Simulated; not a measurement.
La on a Ga site in GaAs, calculated

Level of theory: PBE, no spin polarisation, scalar-relativistic; plane waves to 420 eV (PAW set soft_2), k-mesh 3×3×3.

The relaxed host crystal (Kohn–Sham gap 0.16 eV on this mesh):

```
CELL_PARAMETERS angstrom
0.00000 2.87299 2.87299
2.87299 0.00000 2.87299
2.87299 2.87299 0.00000
ATOMIC_POSITIONS crystal
Ga 0.00000 0.00000 0.00000
As 0.25000 0.25000 0.25000
```

Supercell of 32 atoms, rows of the matrix [[1,1,-3],[1,1,1],[1,-3,1]] times the cell vectors; La on a Ga site at (0.000, 0.000, 0.000) in fractions of the cell above. Atoms are relaxed at the host's cell.

How does the lattice relax around the defect?

Distances from the La atom (Å), by shell of the perfect crystal:

```
shell  perfect crystal  relaxed, charge 0
 4 As             2.49               2.84
```

```csv
charge,gap of the cell on the mesh (eV)
0,0.39
```

Formation energy of the neutral defect: 0.21 eV, taking atoms from and to the elements' standard states (no corrections for gases), so it belongs to those chemical potentials alone.

Relaxed cell at charge 0:

```
GaAs La_Ga charge 0
1.0
    -5.7460   -5.7460    5.7460
     5.7460    5.7460    5.7460
    -5.7460    5.7460   -5.7460
La Ga As
1 15 16
Direct
  0.2500 0.5000 0.2500
  0.5061 0.5000 0.9960
  0.2500 0.7561 0.9960
  0.7500 0.5000 0.7500
  0.5040 0.7540 0.7601
  0.2500 0.0000 0.7500
  0.9960 0.5000 0.5061
  0.7601 0.7540 0.5040
  0.5040 0.0101 0.5040
  0.2500 0.2460 0.5061
  0.9960 0.7561 0.2500
  0.7500 0.0000 0.2500
  0.5061 0.2460 0.2500
  0.9939 0.9899 0.9939
  0.7399 0.2439 0.9939
  0.9939 0.2439 0.7399
  0.9647 0.2147 0.9647
  0.2500 0.2478 0.7537
  0.9978 0.5000 0.7537
  0.5022 0.2560 0.5022
  0.2500 0.5000 0.5353
  0.0060 0.7522 0.5022
  0.7537 0.2478 0.2500
  0.5353 0.5000 0.2500
  0.2500 0.7853 0.2500
  0.9978 0.0037 0.2500
  0.7537 0.5000 0.9978
  0.5022 0.7522 0.0060
  0.2500 0.0037 0.9978
  0.7463 0.7440 0.7463
  0.4940 0.9963 0.7463
  0.7463 0.9963 0.4940
```

Caveats: small supercell, so energies and levels can be off by tenths of an eV; the atoms kept the symmetry of the start, so a distorted state could lie lower.

Wall times, where recorded: PBE cell relaxation (2 atoms), 1.6 s; PBE single point (32 atoms), 12 s; PBE relaxation (32 atoms), 70 s. They ran on 8 threads of Arm Neoverse V2. Launch command: `dft run input.yaml --threads 8 --pin off --max-ram 16384MiB --backend cpu --events-out ev --progress --plain --runs-dir out`. Each time covers all that its run computed. The machines were shared, so the times are rough. The program was a development build.
